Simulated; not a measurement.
## Where the states of YbTl$_{3}$ lie

```yaml
crystal:
  lattice:
    - [4.61300, 0.00000, 0.00000]
    - [0.00000, 4.61300, 0.00000]
    - [0.00000, 0.00000, 4.61300]
  atoms:
    - { symbol: Yb, position: [0.00000, 0.00000, 0.00000] }
    - { symbol: Tl, position: [0.00000, 0.50000, 0.50000] }
    - { symbol: Tl, position: [0.50000, 0.00000, 0.50000] }
    - { symbol: Tl, position: [0.50000, 0.50000, 0.00000] }
```

The geometry is COD entry 1527560, unchecked; take it as a test cell.

Semilocal functionals without a Hubbard term describe localised f shells poorly; where the shell is localised, the real material differs.

Spin–orbit coupling is left out, though it moves levels of the heavy atoms by tenths of an eV or more.

Computed with an electronic-structure code, DFT, PBE, all-electron LAPW, scalar-relativistic.

The runs use a Γ-centred 7×7×7 k mesh, Fermi–Dirac smearing of 0.08 eV, basis error target 1 meV/atom, no spin polarisation.

States per eV and cell, averaged over 0.6 eV, from -9.4 to 6.0 eV, with energies (bin centres) from the Fermi level; empty bins are left out. The partial columns, the largest 3 alone, are projections on Löwdin-orthogonalised atomic shells (those that the program's projection atoms carry: the occupied ones and, for some elements, an empty d or f shell; other empty shells have no column), summed over atoms of an element. Weights on diffuse s and p shells depend on that basis and aren't pure angular character.

```csv
E (eV),total,Yb 4f,Tl 6p,Yb 5d
-9.2,0.59,0.00,0.18,0.04
-8.6,0.96,0.00,0.31,0.10
-8.0,0.75,0.00,0.23,0.12
-7.4,0.66,0.00,0.20,0.11
-6.8,1.01,0.00,0.31,0.13
-6.2,1.67,0.00,0.42,0.20
-5.6,1.46,0.00,0.28,0.25
-5.0,1.15,0.00,0.23,0.19
-4.4,0.86,0.01,0.15,0.13
-3.8,0.44,0.01,0.04,0.06
-3.2,0.35,0.00,0.22,0.04
-2.6,1.03,0.01,0.69,0.13
-2.0,1.48,0.05,1.01,0.18
-1.4,2.23,0.24,1.44,0.30
-0.8,9.28,6.95,1.54,0.56
-0.2,17.79,15.62,1.16,0.73
0.4,1.94,0.29,0.90,0.43
1.0,2.14,0.06,1.05,0.55
1.6,1.01,0.02,0.50,0.33
2.2,1.91,0.02,0.86,0.63
2.8,2.85,0.01,1.10,0.95
3.4,2.82,0.01,1.00,1.25
4.0,3.64,0.00,0.71,2.24
4.6,3.77,0.00,0.98,1.91
5.2,2.94,0.00,1.25,0.88
5.8,3.17,0.00,1.32,0.85
```

Where is the centre of the filled Yb 4f states between -14 eV and the top of the filled states?

-0.48 eV from the Fermi level.

The run behind this (4 atoms in its input) took 88 s on one thread (processor not recorded). The program was a development build.
